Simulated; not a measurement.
Runs of the program on CaNi3. The structure is trigonal, space group R-3m (No. 166). The conventional cell has a = 4.977 Å, b = 4.977 Å, c = 23.991 Å, α = 90.00°, β = 90.00°, γ = 120.00°. Ni (site symmetry -3m) is surrounded by 6 Ni at 2.50 Å. Ni (site symmetry 3m) has 6 Ni at 2.41 to 2.43 Å as nearest neighbours. Ni (site symmetry m) has 7 Ni at 2.41 to 2.50 Å as nearest neighbours. Ca (site symmetry -3m) is surrounded by 18 Ni at 2.87 to 3.16 Å. Ca (site symmetry 3m) has 12 Ni at 2.87 to 3.05 Å and 3 Ca at 3.14 Å as nearest neighbours. The cell is a database's computed one.

```csv
task,level,cell,points for each segment of the path,gap on the mesh (eV),pressure (GPa),moment (μB),relaxed volume (Å³/atom),largest force (eV/Å)
relaxation of cell and atoms,RPBE+D4,relaxed,-,-,0.0,2.40,14.30,-
relaxation of cell and atoms,revPBE+D4,relaxed,-,-,0.0,2.37,14.25,0.01
relaxation of cell and atoms,BLYP,relaxed,-,none,0.0,2.37,15.28,-
relaxation of cell and atoms,PBEsol+D3(BJ),relaxed,-,-,0.0,1.95,13.34,0.01
band structure,LDA,as given,10,none,(a),1.88,-,0.13
relaxation of cell and atoms,LDA,relaxed,-,-,0.0,1.45,(b),0.01
relaxation of cell and atoms,revPBE,relaxed,-,none,0.0,(c),15.04,-
relaxation of cell and atoms,RPBE+D3(BJ),relaxed,-,none,0.0,1.55,12.08,-
```

Alike in all rows: potentials or basis built-in PAW; spin collinear, ferromagnetic start; k mesh 6 × 6 × 6; cutoff (eV) 420; smearing fermi-dirac 0.05 eV.

Q: Fill in the values left out.

A: (a) -8.5; (b) 13.30; (c) 2.60.

Caveats: the PAW data sets come from PBE, with cores solved anew for the run's functional, which leaves a small shift of forces and pressure; the plane-wave basis is chosen anew once the cell has moved, so the energies of steps on either side of that aren't comparable (some runs); the volume moved by over 15 % (some runs); pairwise dispersion overbinds metals, which lowers pressure and volume (some runs).

A gap of «none» marks a metal or a gap under the smearing width.

Runs at the PBE level aren't shown here.

Time and hardware: 8 timed runs behind this (inputs of 12 atoms) took 3.4 to 12 min of wall time each (median 6.1 min), on 4 threads of Intel Xeon at 2.5 GHz (Skylake/Cascade Lake). Among them: LDA band structure, 3.4 min; revPBE+D4 cell relaxation, 4.6 min; RPBE+D4 cell relaxation, 5.7 min; LDA cell relaxation, 6.4 min; revPBE cell relaxation, 9.7 min; BLYP cell relaxation, 12 min. Launch command: `dft run input.yaml --threads 4 --pin off --max-ram 11264MiB --backend cpu --events-out ev --progress --plain --runs-dir out`. The times give a sense of scale, and aren't a controlled comparison. The hosts were shared with other jobs. The program was a development build.
